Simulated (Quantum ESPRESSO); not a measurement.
A calculation with Quantum ESPRESSO 7.5 of HoSb (ASE script, structure typed inline):

run.py

```python
import numpy as np
from ase.calculators.espresso import Espresso, EspressoProfile
from ase import Atoms

atoms = Atoms(['Ho', 'Sb'],
              cell=[[0.0, 3.065, 3.065], [3.065, 0.0, 3.065], [3.065, 3.065, 0.0]],
              scaled_positions=[[0.0, 0.0, 0.0], [0.5, 0.5, 0.5]],
              pbc=True)
atoms.set_initial_magnetic_moments([4.0, 0.0])

input_data = {
    'control': {'calculation': 'scf', 'prefix': 'pwscf', 'outdir': './tmp', 'tprnfor': True, 'tstress': True, 'disk_io': 'nowf'},
    'system': {'ecutwfc': 55.0, 'ecutrho': 440.0, 'nbnd': 29, 'occupations': 'smearing', 'smearing': 'fd', 'degauss': 0.00367493, 'nspin': 2},
    'electrons': {'conv_thr': 4e-10, 'electron_maxstep': 120, 'mixing_beta': 0.3},
}
pseudopotentials = {'Sb': 'sb_pbe_v1.4.uspp.F.UPF', 'Ho': 'Ho.paw.z_21.atompaw.wentzcovitch.v1.2.upf'}
profile = EspressoProfile(command='mpirun -n 2 pw.x -nk 2', pseudo_dir='pseudo')
dft = Espresso(profile=profile, input_data=input_data, pseudopotentials=pseudopotentials, kpts=(8, 8, 8), koffset=(0, 0, 0))
atoms.calc = dft

print(f'energy {atoms.get_potential_energy():.8f} eV')
print('forces (eV/A)')
print(np.round(atoms.get_forces(), 6))
print('stress (eV/A^3, Voigt)')
print(np.round(atoms.get_stress(), 8))
print(f'Fermi level {dft.get_fermi_level():.4f} eV')
```

Potentials or basis: SSSP 1.3 efficiency PBE.

Command:

```console
$ OMP_NUM_THREADS=1 python run.py
```

Question: Write the same calculation in another form: native input, structure typed inline.

Answer: As run:

Contents of pw.in:

```
&CONTROL
  calculation = 'scf'
  prefix = 'pwscf'
  outdir = './tmp'
  pseudo_dir = './pseudo'
  tprnfor = .true.
  tstress = .true.
  disk_io = 'nowf'
/
&SYSTEM
  ibrav = 0
  nat = 2
  ntyp = 2
  ecutwfc = 55
  ecutrho = 440
  nbnd = 29
  occupations = 'smearing'
  smearing = 'fd'
  degauss = 0.00367493
  nspin = 2
  starting_magnetization(1) = 0.1905
  starting_magnetization(2) = 0
/
&ELECTRONS
  conv_thr = 4d-10
  electron_maxstep = 120
  mixing_beta = 0.3
/
ATOMIC_SPECIES
Ho   164.9303 Ho.paw.z_21.atompaw.wentzcovitch.v1.2.upf
Sb   121.7600 sb_pbe_v1.4.uspp.F.UPF
CELL_PARAMETERS angstrom
   0.0000000000    3.0650000000    3.0650000000
   3.0650000000    0.0000000000    3.0650000000
   3.0650000000    3.0650000000    0.0000000000
ATOMIC_POSITIONS crystal
Ho     0.0000000000    0.0000000000    0.0000000000
Sb     0.5000000000    0.5000000000    0.5000000000
K_POINTS automatic
8 8 8 0 0 0
```

Potentials or basis: SSSP 1.3 efficiency PBE.

Launch:

```sh
$ OMP_NUM_THREADS=1 mpirun -n 2 pw.x -nk 2 -in pw.in > pw.out
```

Both were run:

|  | ASE script, structure typed inline | native input, structure typed inline |
| --- | --- | --- |
| Pressure | 2.9 GPa | 2.9 GPa |
| Band gap on the k mesh | none (metal or under the smearing width) | none (metal or under the smearing width) |
| Net moment | -0.02 μB per cell | -0.02 μB per cell |
| Absolute moment | 0.37 μB per cell | 0.37 μB per cell |
| Site moments | Ho -0.04; Sb +0.02 μB | Ho -0.04; Sb +0.02 μB |
| Valence electrons inside the program's atomic spheres | Ho 18.92; Sb 13.29 | Ho 18.92; Sb 13.29 |

Keys that steer only the numerical path or the files written may differ.

Caveat: the magnetic or orbital state may not be the lowest; spin-orbit coupling is left out, which moves the levels of the heavy elements; the moment fell far below its start of 4 μB, so a state of higher moment may lie lower in energy; without U or exact exchange the f levels are misplaced, which can close gaps and shift moments and volumes.

Run times: of two timed runs behind this (PBE single point; inputs of 2 atoms), the shorter took 5.5 min of wall time and the longer 6.8 min, on 2 MPI ranks of Arm Neoverse V2. The hosts were shared with other jobs, which can slow a run.
